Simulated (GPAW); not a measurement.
TiNb:

```
CELL_PARAMETERS angstrom
1.64100 -2.31805 0.00000
1.64100 2.31805 0.00000
0.00000 0.00000 4.64595
ATOMIC_POSITIONS crystal
Nb 0.00000 0.00000 0.00000
Ti 0.50000 0.50000 0.50000
```

The cell comes from a database or a generator and needn't be the stable form of this composition.

```yaml
Program: GPAW 26.7.0
Task: relaxation of cell and atoms
Functional: PBEsol
Dispersion: D4
Potentials_or_basis: PAW data sets generated in the run's folder for this functional
Cutoff: 600 eV
Basis: pw
k_mesh: 7 × 7 × 4
Occupations: fermi-dirac, width 0.05 eV
Spin: no spin polarisation
```

At the start: pressure -7.3 GPa; volume 17.67 Å³/atom.

Problem. How do energy, volume and symmetry change on relaxing?

Solution. Over 19 steps the energy falls by 22.5 meV/atom and the volume is 16.72 Å³/atom (-5.4 %); space group Cmmm (No. 65, to 0.05 Å).

Step by step:
| step | energy change (eV) | largest force (eV/Å) | pressure (GPa) | volume (Å³) |
| --- | --- | --- | --- | --- |
| 1 | 0.0000 | 0.0000 | -7.30 | 35.35 |
| 2 | -0.0219 | 0.0000 | -5.14 | 34.74 |
| 3 | -0.0391 | 0.0000 | 0.18 | 33.42 |
| 4 | -0.0392 | 0.0000 | 0.00 | 33.46 |
| 5 | -0.0393 | 0.0000 | -0.05 | 33.47 |
| 6 | -0.0400 | 0.0000 | -0.51 | 33.57 |
| 7 | 0.0324 | 0.0000 | -6.41 | 35.18 |
| 8 | -0.0407 | 0.0000 | -0.73 | 33.61 |
| 9 | -0.0416 | 0.0000 | -0.92 | 33.65 |
| 10 | -0.0122 | 0.0000 | -2.91 | 34.24 |
| 11 | -0.0429 | 0.0000 | -1.01 | 33.67 |
| 12 | -0.0435 | 0.0000 | -0.99 | 33.67 |
| 13 | -0.0443 | 0.0000 | -0.68 | 33.61 |
| 14 | -0.0444 | 0.0000 | -0.38 | 33.54 |
| 15 | -0.0444 | 0.0000 | 0.10 | 33.43 |
| 16 | -0.0444 | 0.0000 | 0.14 | 33.42 |
| 17 | -0.0446 | 0.0000 | 0.18 | 33.41 |
| 18 | -0.0448 | 0.0000 | 0.15 | 33.41 |
| 19 | -0.0449 | 0.0000 | 0.06 | 33.44 |

Final structure:
```xyz
2
Lattice="1.6414 -2.2904 0.0000 1.6414 2.2904 0.0000 0.0000 0.0000 4.4470" Properties=species:S:1:pos:R:3 pbc="T T T"
Nb    0.0000    0.0000    0.0000
Ti    1.6414    0.0000    2.2235
```

Caveat: the real-space grid changes only in steps as the cell moves; pairwise dispersion overbinds metals, which lowers pressure and volume.

Cost: the PBEsol+D4 cell relaxation behind this (2 atoms in its input) took 5.7 min of wall time on one thread of Arm Neoverse V2. The host was shared with other jobs.
